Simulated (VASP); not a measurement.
VASP inputs for BaBiClO$_{2}$ (strained database structure)

INCAR

```
LASPH = .TRUE.
LREAL = .FALSE.
NELM = 120
ISMEAR = -1
PREC = Accurate
LCHARG = .FALSE.
ENCUT = 520
SIGMA = 0.02
EDIFF = 1E-7
NSW = 0
IBRION = -1
GGA = PE
ISIF = 2
NBANDS = 30
LWAVE = .FALSE.
```

KPOINTS

```
KPOINTS created by Atomic Simulation Environment
0
Gamma
10 10 10
0 0 0
```

KPOINTS_OPT

```
special points
11
Reciprocal
0.0000000000 0.0000000000 0.0000000000 1
0.0000000000 0.0000000000 0.5000000000 1
0.2500000000 0.2500000000 0.2500000000 1
0.0000000000 0.5000000000 0.0000000000 1
0.5000000000 0.5000000000 -0.5000000000 1
0.2732864588 0.7267135412 -0.2732864588 1
-0.2732864588 0.2732864588 0.2732864588 1
-0.0465729175 0.0465729175 0.5000000000 1
0.5000000000 0.5000000000 -0.0465729175 1
-0.0781250000 -0.0781250000 -0.4218750000 1
0.2968750000 0.2968750000 -0.2968750000 1
```

POSCAR

```
Ba Bi Cl O
 1.0000000000000000
    -1.8991317190999999    1.8991317190999999    6.5667172236000004
     1.8991317190999999   -1.8991317190999999    6.5667172236000004
     1.8991317190999999    1.8991317190999999   -6.5667172236000004
 Ba  Bi  Cl  O
   1   1   1   2
Cartesian
  0.0000000000000000 -0.0000000000000000 11.3842568563386912
 -0.0000000000000000  0.0000000000000000  2.0885048524520844
 -0.0000000000000000  0.0000000000000000  6.5252852331263158
  0.0000000000000003  1.8991317190999997  3.1344044095242309
  1.8991317190999997  0.0000000000000002  3.1344044095242309
```

VASP ran with the recommended PBE PAW datasets (44 valence electrons in the cell).

**Question.** Estimate the main results of this run.

**Answer.** gap between bands v and c 1.96 eV; least direct gap 2.75 eV; pressure 12.5 GPa; largest force 0.57 eV/Å.

Band v is the last that the valence electrons fill when counted band by band, and c is the next. Levels in eV from the top of v:

```csv
point,v−1,v,c,c+1
Γ,-0.78,-0.78,2.00,4.12
X,-0.83,0.00,4.13,4.33
P,-0.83,0.00,4.26,4.31
N,-1.25,-0.59,3.49,4.60
M,-0.79,-0.79,1.98,3.85
S,-1.24,-0.68,3.56,4.72
S_0,-1.24,-0.68,3.56,4.72
R,-0.89,-0.05,4.20,4.27
```

Time and hardware: the PBE single point behind this (5 atoms in its input) needed 19 min (wall time) on one MPI rank of Intel Xeon Platinum 8488C. The command was `mpirun -np 1 vasp_std`. The host was shared, so the time is rough.
